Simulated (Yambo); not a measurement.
# MgTe: G0W0 quasiparticle levels with PBEsol

The system is MgTe.

```
Te Mg
1.0
     0.00000    3.01151    3.01151
     3.01151    0.00000    3.01151
     3.01151    3.01151    0.00000
Te Mg
1 1
Direct
  0.50000 0.50000 0.50000
  0.00000 0.00000 0.00000
```

The cell comes from a database or a generator and needn't be the stable form of this composition.

The cell isn't the ideal one: cell stretched.

```
Program                                       : Yambo 5.3.0
Task                                          : G0W0 quasiparticle levels
Functional                                    : PBEsol
Potentials or basis                           : PseudoDojo 0.4.1 SR PBEsol standard
Cutoff                                        : 1143 eV
Density cutoff                                : 4572 eV
k mesh                                        : 4 × 4 × 4
Occupations                                   : fixed
Spin                                          : no spin polarisation
k mesh of the self-consistent run             : 8 × 8 × 8
Random integration of the Coulomb term        : yes
Direction of the field or of q to 0           : x + y + z
Broadening                                    : 0.1 eV
States corrected                              : Γ and the k points of the band edges
Frequency dependence of W                     : plasmon pole
Terminator of the band sum in the self-energy : Bruneval-Gonze
Quasiparticle equation                        : linearised (Newton)
Imaginary frequency of the plasmon-pole fit   : 27.2114 eV
Bands in the response                         : 113
Bands in the self-energy                      : 113
Cutoff of the response matrix                 : 6 Ry
Cutoff of exchange and Vxc                    : 84 Ry
Bands corrected (first, last)                 : [12, 15]
```

```json
{
  "Band gap on the k mesh, mean-field level": "0.42 eV, indirect (least direct gap 1.87 eV)",
  "Quasiparticle gap": "1.71 eV",
  "Least direct quasiparticle gap": "3.23 eV",
  "Quasiparticle gap at Γ": "3.23 eV",
  "Band gap of the same states before the correction": "0.42 eV"
}
```

Quasiparticle terms (eV):
```csv
k point,band,Kohn-Sham level,Vxc,Σx,Σc,Z,result
"(0.000, 0.000, 0.000)",12,0.00,-12.01,-14.91,1.39,0.79,-1.19
"(0.000, 0.000, 0.000)",13,0.00,-12.01,-14.91,1.39,0.79,-1.20
"(0.000, 0.000, 0.000)",14,1.87,-11.14,-7.24,-3.69,0.80,2.04
"(0.000, 0.000, 0.000)",15,6.03,-8.40,-3.90,-4.35,0.80,6.16
"(0.000, -0.500, -0.500)",12,-1.72,-10.96,-14.24,1.75,0.78,-2.92
"(0.000, -0.500, -0.500)",13,-1.72,-10.96,-14.24,1.75,0.78,-2.92
"(0.000, -0.500, -0.500)",14,0.42,-9.56,-6.13,-3.30,0.80,0.52
"(0.000, -0.500, -0.500)",15,3.15,-7.90,-3.93,-3.83,0.81,3.26
```

Run time: 4.5 min on 1 thread of Arm Neoverse V1, on a shared host.

Caveat: the k mesh is coarse (spacing up to 0.45 Å⁻¹), so the values aren't converged; the potentials hold a filled d shell without the s and p states of that shell, which can shift GW gaps by tenths of an eV, either way; this version prints the column dSc/dw multiplied by 27.2; the terminator is approximate in this version, by hundredths of an eV; spin-orbit coupling is left out, which moves the levels of the heavy elements. A k mesh can miss the band edges.
